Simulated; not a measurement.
Debugging a relaxation driven by ASE of HgTe, space group Cmcm (the Python package of the program (0.2.0)).

`ase_relax_hgte.py`:
```python
"""ASE drives the relaxation of HgTe."""

import warnings

import dft as az
from ase import Atoms
from ase.calculators.calculator import Calculator, all_changes
from ase.optimize import BFGS
import numpy as np


class DftEngine(Calculator):
    implemented_properties = ["energy", "free_energy", "forces"]

    def calculate(self, atoms=None, properties=("energy",), system_changes=all_changes):
        super().calculate(atoms, properties, system_changes)
        bare = self.atoms.copy()
        bare.set_constraint()
        bare.set_momenta(None)
        job = (
            az.Crystal.from_ase(bare).calculation()
            .kpoints(4, 4, 3)
            .occupations("Fixed")
            .functional("r2SCAN")
            .forces()
        )
        report = job.run().report
        self.results["energy"] = self.results["free_energy"] = report["lagrangian_ev"]
        self.results["forces"] = np.array(report["forces_ev_ang"])


def main() -> None:
    warnings.simplefilter("ignore")
    atoms = Atoms(
        ["Hg", "Hg", "Te", "Te"],
        cell=[[2.992518, -3.466929, 0.0], [2.992518, 3.466929, 0.0], [0.0, 0.0, 5.798157]],
        scaled_positions=[
            [0.34305, 0.65695, 0.75],
            [0.65695, 0.34305, 0.25],
            [0.784809, 0.215191, 0.75],
            [0.215191, 0.784809, 0.25],
        ],
        pbc=True,
    )
    atoms.rattle(0.07, seed=75)
    atoms.calc = DftEngine()
    before = atoms.get_potential_energy(), atoms.get_volume()
    optimiser = BFGS(atoms, logfile=None)


    def tell():
        fmax = np.linalg.norm(atoms.get_forces(), axis=1).max()
        print(f"step {optimiser.nsteps:2d}  E = {atoms.get_potential_energy():.5f} eV  fmax = {fmax:.4f}  V = {atoms.get_volume():.3f} A^3")


    optimiser.attach(tell)
    met = optimiser.run(fmax=0.03, steps=12)
    print("threshold met:", bool(met), " energy gained:", round(before[0] - atoms.get_potential_energy(), 5), "eV")
    print("cell lengths and angles:", np.round(atoms.cell.cellpar(), 3))
    print(np.round(atoms.get_scaled_positions(), 4))


if __name__ == "__main__":
    main()
```

Running `python ase_relax_hgte.py` prints:
```text
step  0  E = -41645.14982 eV  fmax = 0.2847  V = 120.310 A^3
step  1  E = -41645.15365 eV  fmax = 0.2666  V = 120.310 A^3
step  2  E = -41645.18553 eV  fmax = 0.1295  V = 120.310 A^3
step  3  E = -41645.18607 eV  fmax = 0.1228  V = 120.310 A^3
step  4  E = -41645.18966 eV  fmax = 0.0970  V = 120.310 A^3
step  5  E = -41645.19126 eV  fmax = 0.0848  V = 120.310 A^3
step  6  E = -41645.19197 eV  fmax = 0.0709  V = 120.310 A^3
step  7  E = -41645.19223 eV  fmax = 0.0680  V = 120.310 A^3
step  8  E = -41645.19312 eV  fmax = 0.0725  V = 120.310 A^3
step  9  E = -41645.19494 eV  fmax = 0.1037  V = 120.310 A^3
step 10  E = -41645.19937 eV  fmax = 0.1821  V = 120.310 A^3
step 11  E = -41645.20793 eV  fmax = 0.3152  V = 120.310 A^3
step 12  E = -41645.21280 eV  fmax = 0.3338  V = 120.310 A^3
threshold met: False  energy gained: 0.06298 eV
cell lengths and angles: [ 4.58   4.58   5.798 90.    90.    98.401]
[[0.3893 0.6159 0.7104]
 [0.64   0.398  0.2388]
 [0.8074 0.2143 0.7858]
 [0.1925 0.8129 0.2788]]
```

No error stopped it. What is wrong with the input all the same?

The fault: fixed occupations, though the bands overlap at this level of theory. The correction:

Script `ase_relax_hgte.py`:
```python
"""ASE drives the relaxation of HgTe."""

import warnings

import dft as az
from ase import Atoms
from ase.calculators.calculator import Calculator, all_changes
from ase.optimize import BFGS
import numpy as np


class DftEngine(Calculator):
    implemented_properties = ["energy", "free_energy", "forces"]

    def calculate(self, atoms=None, properties=("energy",), system_changes=all_changes):
        super().calculate(atoms, properties, system_changes)
        bare = self.atoms.copy()
        bare.set_constraint()
        bare.set_momenta(None)
        job = (
            az.Crystal.from_ase(bare).calculation()
            .kpoints(4, 4, 3)
            .occupations("fermi_dirac", width=0.05)
            .functional("r2SCAN")
            .forces()
        )
        report = job.run().report
        self.results["energy"] = self.results["free_energy"] = report["lagrangian_ev"]
        self.results["forces"] = np.array(report["forces_ev_ang"])


def main() -> None:
    warnings.simplefilter("ignore")
    atoms = Atoms(
        ["Hg", "Hg", "Te", "Te"],
        cell=[[2.992518, -3.466929, 0.0], [2.992518, 3.466929, 0.0], [0.0, 0.0, 5.798157]],
        scaled_positions=[
            [0.34305, 0.65695, 0.75],
            [0.65695, 0.34305, 0.25],
            [0.784809, 0.215191, 0.75],
            [0.215191, 0.784809, 0.25],
        ],
        pbc=True,
    )
    atoms.rattle(0.07, seed=75)
    atoms.calc = DftEngine()
    before = atoms.get_potential_energy(), atoms.get_volume()
    optimiser = BFGS(atoms, logfile=None)


    def tell():
        fmax = np.linalg.norm(atoms.get_forces(), axis=1).max()
        print(f"step {optimiser.nsteps:2d}  E = {atoms.get_potential_energy():.5f} eV  fmax = {fmax:.4f}  V = {atoms.get_volume():.3f} A^3")


    optimiser.attach(tell)
    met = optimiser.run(fmax=0.03, steps=12)
    print("threshold met:", bool(met), " energy gained:", round(before[0] - atoms.get_potential_energy(), 5), "eV")
    print("cell lengths and angles:", np.round(atoms.cell.cellpar(), 3))
    print(np.round(atoms.get_scaled_positions(), 4))


if __name__ == "__main__":
    main()
```

With that change:

Output of `python ase_relax_hgte.py`:
```text
step  0  E = -41645.34571 eV  fmax = 0.4355  V = 120.310 A^3
step  1  E = -41645.35054 eV  fmax = 0.3952  V = 120.310 A^3
step  2  E = -41645.37508 eV  fmax = 0.0952  V = 120.310 A^3
step  3  E = -41645.37565 eV  fmax = 0.1066  V = 120.310 A^3
step  4  E = -41645.37623 eV  fmax = 0.1158  V = 120.310 A^3
step  5  E = -41645.37750 eV  fmax = 0.1131  V = 120.310 A^3
step  6  E = -41645.37901 eV  fmax = 0.0821  V = 120.310 A^3
step  7  E = -41645.38008 eV  fmax = 0.0598  V = 120.310 A^3
step  8  E = -41645.38042 eV  fmax = 0.0361  V = 120.310 A^3
step  9  E = -41645.38049 eV  fmax = 0.0363  V = 120.310 A^3
step 10  E = -41645.38057 eV  fmax = 0.0353  V = 120.310 A^3
step 11  E = -41645.38075 eV  fmax = 0.0331  V = 120.310 A^3
step 12  E = -41645.38101 eV  fmax = 0.0304  V = 120.310 A^3
threshold met: False  energy gained: 0.0353 eV
cell lengths and angles: [ 4.58   4.58   5.798 90.    90.    98.401]
[[0.3419 0.6569 0.7549]
 [0.6724 0.3631 0.2521]
 [0.7909 0.2171 0.7537]
 [0.224  0.8039 0.2532]]
```

Notes:
- Total energies depend on the potentials; only differences at equal settings carry meaning. A total without «per atom» is that of the cell as typed.
- The calculator gives ASE the free energy under both names; ASE's own meaning of energy is the limit of zero smearing.
- For a metal this k-point mesh is coarse: on a finer one energies can move by several to tens of meV an atom and pressures by half a GPa or more, differences at one mesh by less.
- Spin-orbit coupling, which matters for elements this heavy, is left out.
- This cell is a computed structure, which may not be the phase found in nature.
- Finished in 4.3 min on 1 thread of AMD EPYC 7R43 64-Core Processor (Zen 3) (shared host), peak memory 0.75 GiB.
